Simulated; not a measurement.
Input for the program (plane-wave DFT, PAW):

```yaml
crystal:
  lattice:
    - [3.22058752, -4.289711, 0.0]
    - [3.22058752, 4.289711, 0.0]
    - [0.0, 0.0, 6.4162016]
  atoms:
    - { symbol: K, position: [0.6203843808, 0.3796156192, 0.25] }
    - { symbol: K, position: [0.3796156192, 0.6203843808, 0.75] }
    - { symbol: S, position: [0.2077792127, 0.7922207873, 0.25] }
    - { symbol: S, position: [0.7922207873, 0.2077792127, 0.75] }
    - { symbol: Au, position: [0.0, 0.0, 0.0] }
    - { symbol: Au, position: [0.0, 0.0, 0.5] }
basis:
  ecutwfc: 420
kpoints:
  mp_grid: { grid: [6, 6, 4] }
hamiltonian:
  xc: pbe
scf:
  occupations: { method: gaussian, width: 0.02 }
output:
  forces: true
  stress: true
  eigenvalues: true
```

It can be run as
```bash
dft run input.yaml --threads 1 --pin off --backend cpu --events-out ev --progress --plain --runs-dir out  # memory cap (--max-ram) not shown
```

Theory: DFT PBE, scalar-relativistic, plane waves, PAW.

Part of what the program printed, abridged (iterations and final results):

```
SCF iter   1: F=—  HF=-31182.837430 eV  |F-HF|=—  |Δ(HF+E_count)|=         —  Δρ=1.05e-3  dr2=2.01e-3  ethr=1.77e-3  ⟨swp⟩=9.3  Hψ=7357  notcnv=0  defer=2
SCF iter   2: F=—  HF=-31182.839142 eV  |F-HF|=—  |Δ(HF+E_count)|=   1.71e-3  Δρ=5.57e-4  dr2=5.16e-4  ethr=2.96e-6  ⟨swp⟩=2.7  Hψ=3036  notcnv=0  defer=57
SCF iter   3: F=—  HF=-31182.839447 eV  |F-HF|=—  |Δ(HF+E_count)|=   3.05e-4  Δρ=1.55e-4  dr2=5.89e-5  ethr=7.59e-7  ⟨swp⟩=2.0  Hψ=2227  notcnv=0  defer=24
automatic band count: iteration 3 solves 40 bands in place of 41: the levels show a gap, and the empty bands left out lie too high to hold charge; the band table lists the bands solved (type scf.n_extra_bands for more)
SCF iter   4: F=—  HF=-31182.839279 eV  |F-HF|=—  |Δ(HF+E_count)|=   1.67e-4  Δρ=6.44e-5  dr2=9.12e-6  ethr=8.66e-8  ⟨swp⟩=2.0  Hψ=2134  notcnv=0  defer=24
SCF iter   5: F=—  HF=-31182.839287 eV  |F-HF|=—  |Δ(HF+E_count)|=   7.11e-6  Δρ=2.80e-5  dr2=2.07e-6  ethr=1.34e-8  ⟨swp⟩=2.9  Hψ=2748  notcnv=0  defer=24
SCF iter   6: F=—  HF=-31182.839287 eV  |F-HF|=—  |Δ(HF+E_count)|=   2.53e-7  Δρ=1.02e-5  dr2=2.06e-7  ethr=3.05e-9  ⟨swp⟩=2.0  Hψ=2123  notcnv=0  defer=24
SCF iter   7: F=-31182.839287 eV  HF=-31182.839287 eV  |F-HF|=8.21e-9  |Δ(HF+E_count)|=   2.33e-7  Δρ=2.15e-6  dr2=9.55e-9  ethr=1.47e-10  ⟨swp⟩=7.9  Hψ=6226  notcnv=0
SCF 1 converged in 7 iterations: F = -31182.839287 eV  dr2 = 9.55e-9
SCF converged after 7 iterations
Free energy (F): -31182.839287 eV
Harris-Foulkes:  -31182.839287 eV  (|F-HF|=8.21e-9)
Internal energy: -31182.839287 eV  (E = F + TS)
E sigma→0 (E₀):  -31182.839287 eV
Fermi energy:    6.729634 eV
--- Per-component energies (eV) ---
  E_band       = -1116.933758
  E_kinetic    = 1929.152869
  E_local      = -8148.501745  (includes V_loc(G=0)·N_el)
  E_nonlocal   = 228.765851
  E_hartree    = 3359.023088
  E_xc         = -919.198658
  E_vxc        = -1052.841819  (∫ρ·V_xc dr)
  E_paw        = -22177.579686  (= ΣΔE_a)
  E_vpaw       = -791.559406  (= ΣTr[D̂ρ^β])
  E_aug_tail   = 0.002831  (compensation charges beyond the density's cutoff)
  E_ewald      = -5454.503837
  E_smearing   =  0.000000  (= −TS)
--- Forces (eV/Å), atoms counted from 1 ---
  atom   1  K      0.00000000    -0.23597851     0.00000000
  atom   2  K      0.00000000     0.23597851     0.00000000
  atom   3  S      0.00000000     0.90714368     0.00000000
  atom   4  S      0.00000000    -0.90714368     0.00000000
  atom   5  Au     0.00000000     0.00000000     0.00000000
  atom   6  Au     0.00000000     0.00000000     0.00000000
--- Stress (GPa, compression-positive) ---
       -0.438177       0.000000       0.000000
        0.000000      -3.837688       0.000000
        0.000000       0.000000      -1.835441
  P = ⅓ Tr σ = -2.0371 GPa (-20.371 kbar)
--- Band table (eV; the first three rows and the last of 39) ---
  k-point 0: bands = ["-98.7016", "-98.7009", "-50.3946", "-50.3774", "-50.0468", "-50.0317", "-50.0293", "-50.0288", "-24.2820", "-24.2616", "-7.9288", "-7.8046", "-7.7497", "-7.7420", "-7.7147", "-7.7008", "-6.6488", "-5.8691", "0.4353", "0.6738", "1.6487", "1.9756", "2.7036", "2.7598", "2.8085", "3.0195", "3.1628", "3.4037", "3.5121", "3.5877", "3.7942", "4.4836", "4.9775", "5.4584", "7.7989", "7.8357", "8.4447", "9.9711", "10.5789", "11.7889"]
  k-point 1: bands = ["-98.7015", "-98.7010", "-50.3920", "-50.3798", "-50.0442", "-50.0315", "-50.0313", "-50.0296", "-24.2791", "-24.2646", "-7.9217", "-7.8263", "-7.7494", "-7.7436", "-7.7126", "-7.7028", "-6.5329", "-5.9866", "0.6525", "0.8580", "1.7696", "2.0259", "2.4270", "2.5320", "2.7413", "2.7830", "3.0686", "3.1163", "3.2497", "3.8128", "4.3443", "4.4951", "4.7493", "5.3848", "8.1465", "8.4416", "8.5949", "9.9386", "10.0246", "11.3439"]
  k-point 2: bands = ["-98.7012", "-98.7012", "-50.3858", "-50.3858", "-50.0379", "-50.0379", "-50.0305", "-50.0305", "-24.2718", "-24.2718", "-7.8855", "-7.8855", "-7.7422", "-7.7422", "-7.7076", "-7.7076", "-6.2612", "-6.2612", "1.0751", "1.0751", "1.8480", "1.8480", "2.1029", "2.1029", "2.9730", "2.9730", "2.9925", "2.9925", "3.1925", "3.1925", "4.5477", "4.5477", "5.1445", "5.1445", "8.6279", "8.6279", "9.1015", "9.1015", "10.9524", "10.9524"]
  k-point 38: bands = ["-98.7012", "-98.7012", "-50.3858", "-50.3858", "-50.0380", "-50.0380", "-50.0305", "-50.0305", "-24.2714", "-24.2714", "-7.9082", "-7.9082", "-7.7354", "-7.7354", "-7.7150", "-7.7150", "-6.2246", "-6.2246", "0.9327", "0.9327", "1.9146", "1.9146", "2.1557", "2.1557", "2.9388", "2.9388", "3.0554", "3.0554", "3.3208", "3.3208", "4.4691", "4.4691", "4.7684", "4.7684", "8.6761", "8.6761", "9.9704", "9.9704", "10.4658", "10.4658"]
```

Self-consistency was reached.

Spin–orbit coupling is left out, which can shift energies with elements as heavy as these.

Cost: the PBE single point behind this (6 atoms in its input) took 13 s on one thread (processor not recorded). The program was a development build.
